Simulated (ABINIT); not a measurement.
**HfS: single point with AM05**

Crystal: HfS.

```
Hf S
1.0
     3.38520    0.00000    0.00000
    -1.69260    2.93167    0.00000
     0.00000    0.00000    3.42924
Hf S
1 1
Direct
  0.00000 0.00000 0.00000
  0.66667 0.33333 0.50000
```

The cell comes from a database or a generator and needn't be the stable form of this composition.

```json
{
  "Program": "ABINIT 10.8.3 (patched build)",
  "Task": "single point",
  "Functional": "AM05",
  "Potentials or basis": "JTH PAW PBE v2.0",
  "Cutoff": "653 eV",
  "k mesh": "9 × 9 × 8",
  "Occupations": "fermi-dirac, width 0.05 eV",
  "Spin": "no spin polarisation",
  "Fine-grid cutoff": "1251.72 eV"
}
```

* Pressure: -4.5 GPa
* Band gap on the k mesh: none (metal or under the smearing width)
* Valence electrons inside the program's atomic spheres: Hf 9.56; S 3.66

Stress tensor (GPa, compression positive):
```
-4.42  0.00  0.00
 0.00 -4.42  0.00
 0.00  0.00 -4.66
```

Levels at points of the mesh, in eV from the Fermi level:
```csv
k point,band 7,band 8,band 9,band 10,band 11,band 12
"(0.00, 0.00, 0.00)",-4.02,-3.82,-3.16,1.50,2.55,2.57
"(0.00, 0.00, 0.50)",-3.58,-3.58,-0.02,-0.02,2.00,2.00
```

It took 28 s on 1 thread of Arm Neoverse V2, on a shared host, peak memory 0.13 GiB.

Caveat: the PAW data sets were made with another functional, which shifts forces and pressure a little. Spin-orbit coupling is left out, which matters for the levels of Hf.
